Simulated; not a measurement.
HfW2: do energies and stresses tell the same story?

These are results of an electronic-structure code, DFT PBE, scalar-relativistic, plane waves, PAW, not measurements.

Plane waves to 420 eV, a k mesh through Γ of 8×8×8 on the computed 6-atom cell and Gaussian smearing (0.10 eV); no spin polarisation.

Relaxed cell: Fd-3m, a = 7.619 Å, b = 7.619 Å, c = 7.619 Å, α = 90.00°, β = 90.00°, γ = 90.00°, 6 atoms in the primitive cell. Whether it is the stable form of this composition wasn't checked.

Energies at zero smearing and pressures from the stress tensor, at volumes with shape and atoms relaxed:
```
V (Å³/atom) E − E(first) (meV/atom) P (GPa)
     16.215                     0.00    35.86
     16.768                  -103.94    24.78
     17.321                  -172.55    15.28
     17.874                  -210.80     7.09
     18.427                  -222.78     0.00
     18.979                  -211.97    -6.15
     19.532                  -181.35   -11.46
     20.269                  -114.34   -17.39
```

Check P = −dE/dV between neighbouring volumes, and get the bulk modulus from the pressures alone.

With 1 eV/Å³ = 160.2 GPa:
| middle V (Å³/atom) | −ΔE/ΔV (GPa) | mean P (GPa) |
| --- | --- | --- |
| 16.492 | 30.124 | 30.323 |
| 17.045 | 19.887 | 20.031 |
| 17.597 | 11.085 | 11.183 |
| 18.150 | 3.473 | 3.543 |
| 18.703 | -3.134 | -3.077 |
| 19.256 | -8.875 | -8.808 |
| 19.901 | -14.565 | -14.428 |

The two differ by 0.20 GPa at most. The mean of two end pressures misses the average over a step by about ΔV² P″/12, up to 0.14 GPa here; with that taken off 0.06 GPa remains. The stress is the derivative of the free energy, not of the energy at zero smearing, and with free energies 0.01 GPa remains. Around V = 18.427 Å³/atom, the two neighbours give B = −V ΔP/ΔV = 18.427 × 13.24 / 1.106 = 220.6 GPa, against B0 = 219.7 GPa from the Birch–Murnaghan fit of the energies.

Spin–orbit coupling is left out, which can shift energies with elements as heavy as these.

Cost: 9 runs of about 7.1 core-minutes in all, on Arm Neoverse N1 (shared hosts).